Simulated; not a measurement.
# Strain response of CdTe

Computed with DFT PBEsol, scalar-relativistic, plane waves, PAW. (420 eV cutoff, 6×6×4 k-mesh, Gaussian smearing of 0.02 eV, no spin polarisation)

Starting point, cell and atoms relaxed:

```xyz
4
Lattice="4.5844 0.0000 0.0000 -2.2922 3.9702 0.0000 0.0000 0.0000 7.5192" Properties=species:S:1:pos:R:3 pbc="T T T"
Cd    0.0000    2.6468    0.0022
Cd    2.2922    1.3234    3.7618
Te    0.0000    2.6468    2.8175
Te    2.2922    1.3234    6.5771
```

Deformation: biaxial strain in the a-b plane, with the length and tilt of c and the atoms relaxed, all within the symmetry that the strain leaves. Energies are extrapolated to zero smearing. Stress is positive in compression, on the Cartesian axes of the cell above. Gaps are Kohn–Sham gaps over the whole zone.

Spin-orbit coupling is left out, which matters for the bands and energies of heavy elements.

```tsv
strain (%)	ΔE (meV/atom)	a (Å)	b (Å)	c (Å)	σxx (GPa)	σyy (GPa)	σzz (GPa)	gap (eV)
-6.0	59.1	4.309	4.309	7.887	4.79	4.79	0.00	0.38
-4.0	?	4.401	4.401	?	?	?	?	?
-2.0	6.3	4.493	4.493	7.634	1.51	1.51	0.00	0.66
+0.0	0.0	4.584	4.584	7.519	-0.02	-0.02	-0.07	0.68
+2.0	6.1	4.676	4.676	7.397	-1.39	-1.39	0.00	0.59
+4.0	23.4	4.768	4.768	7.285	-2.61	-2.61	0.00	0.46
+6.0	?	4.859	4.859	?	?	?	?	?
```

Question: Fill in the row at -4.0 %.

Answer: ΔE 25.8 meV/atom; c 7.759 Å; σxx 3.11 GPa; σyy 3.11 GPa; σzz 0.00 GPa; gap 0.56 eV.

Question: Fill in the row at +6.0 %.

Answer: ΔE 50.6 meV/atom; c 7.178 Å; σxx -3.66 GPa; σyy -3.66 GPa; σzz 0.00 GPa; gap 0.39 eV.

This wurtzite form isn't the usual stable structure of the compound.

Timing: 14 of the runs behind this (inputs of 4 atoms) took 12 to 65 s of wall time each (median 50 s), on one thread of Arm Neoverse V1. Of these: PBEsol single point, 12 s; PBEsol cell relaxation (6 runs), 51 to 65 s each. Launch command: `dft run input.yaml --threads 1 --pin off --max-ram 2560MiB --backend cpu --events-out ev --progress --plain --runs-dir out`. Each time covers all that its run computed. The hosts were shared, and the program was a development build.
